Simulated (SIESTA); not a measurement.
TaC:

```
Ta C
1.0
     0.00000    2.22300    2.22300
     2.22300    0.00000    2.22300
     2.22300    2.22300    0.00000
Ta C
1 1
Cartesian
  0.0000 0.0000 0.0000
  2.2230 2.2230 2.2230
```

Base run:

| Property | Result |
| --- | --- |
| Program | SIESTA 5.4.2 |
| Functional | PBE |
| Potentials or basis | PseudoDojo 0.4 standard (PBE files) |
| Basis | DZP (energy shift 0.003 Ry; two zetas on semicore shells) |
| Grid cutoff | 800 Ry |
| Energy shift | 0.003 Ry |
| k mesh | 10 × 10 × 10 |
| Occupations | fermi-dirac, width 0.05 eV |
| Spin | no spin polarisation |

Its results: band gap on the k mesh none (metal or under the smearing width); pressure 10.4 GPa.

Problem. After a change of settings the same cell gave: band gap on the k mesh none (metal or under the smearing width); pressure 13.3 GPa. Which change was it?
A. basis from DZP (energy shift 0.003 Ry; two zetas on semicore shells) to SZ (energy shift 0.003 Ry)
B. basis from DZP (energy shift 0.003 Ry; two zetas on semicore shells) to DZDP (energy shift 0.003 Ry; two zetas on semicore shells)
C. basis from DZP (energy shift 0.003 Ry; two zetas on semicore shells) to DZ (energy shift 0.003 Ry; two zetas on semicore shells)
D. hubbard terms from none to Ta d U = 8 eV

Solution. C.

Caveats: short orbitals over semicore shells can move pressures by several GPa; the basis of atomic orbitals isn't converged, which shifts pressures, moduli and gaps; the basis has no polarisation orbitals (some runs).

Cost: 11 timed runs behind this (inputs of 2 atoms) needed 19 s to 12 min of wall time each (median 2 min), on one thread of Arm Neoverse V1. Launch command of the longest: `siesta < TaC.fdf > TaC.out 2>&1`. The hosts were shared, so the times are rough.
